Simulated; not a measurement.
## SnSeS under changes of volume

One of the cells (25.975 Å³/atom); the others are scaled copies at fixed shape and fractional positions:

```
CELL_PARAMETERS angstrom
3.76020 0.00000 0.00000
-1.88010 3.25643 0.00000
0.00000 0.00000 6.36403
ATOMIC_POSITIONS crystal
Sn 0.33333 0.66667 0.00765
Se 0.00000 0.00000 0.75771
S 0.66667 0.33333 0.23464
```

The cell comes from a database or a generator and needn't be the stable form of this composition.

```yaml
Program: an electronic-structure code
Functional: PBE
Potentials_or_basis: all-electron LAPW, scalar-relativistic
Cutoff: 257 eV (chosen from the basis error)
Basis_error_allowed: 0.001 eV/atom
k_mesh: 8 × 8 × 4
Occupations: fermi-dirac, width 0.05 eV
Spin: no spin polarisation
```

| volume (Å³/atom) | energy over the lowest point (meV/atom) | pressure (GPa) | gap on the mesh (eV) | largest force (eV/Å) |
| --- | --- | --- | --- | --- |
| 24.417 | 46.36 | 7.0 | 1.11 | 0.930 |
| 24.936 | 26.84 | 5.1 | 1.07 | 0.687 |
| 25.456 | 13.02 | 3.5 | 1.03 | 0.464 |
| 25.975 | 4.29 | 2.0 | 1.00 | 0.259 |
| 26.495 | ? | ? | ? | ? |
| 27.015 | 0.00 | -0.5 | 0.92 | 0.103 |
| 27.534 | 3.52 | -1.6 | 0.89 | 0.262 |

**Question.** What does the run at 26.495 Å³/atom give?

**Answer.** Energy over the lowest point 0.11 meV/atom; pressure 0.6 GPa; gap on the mesh 0.96 eV; largest force 0.070 eV/Å.

Worked out: A Birch-Murnaghan fit of order 3 (a polynomial in V^(-2/3)) to the other rows has its minimum at 26.77 Å³/atom with B0 = V·E''(V) = 61 GPa and B' = 4.8 at fixed shape and positions, which overstates the stiffness. It gives 0.11 meV/atom at 26.495 Å³/atom, against the run's 0.11, and -dE/dV = 0.6 GPa, against 0.6. A straight line through the other rows of the gap, of slope -1.84 eV per unit of ln V, gives 0.96 eV, against the run's 0.96.

Energies are extrapolated to zero smearing.

Caveats: spin-orbit coupling is left out, which moves the levels of the heavy elements; this functional lacks dispersion, which binds the layers, so the pressure and a relaxed spacing across them are unreliable.

A mesh can miss the band edges.

Run times: 7 timed runs behind this (PBE single point; inputs of 3 atoms) needed 16 to 17 s of wall time each (median 17 s), on 2 threads of Arm Neoverse V2. Launch command: `dft run input.yaml --threads 2 --pin off --max-ram 6144MiB --backend cpu --events-out ev --progress --plain --runs-dir out`. The hosts were shared, and the program was a development build.
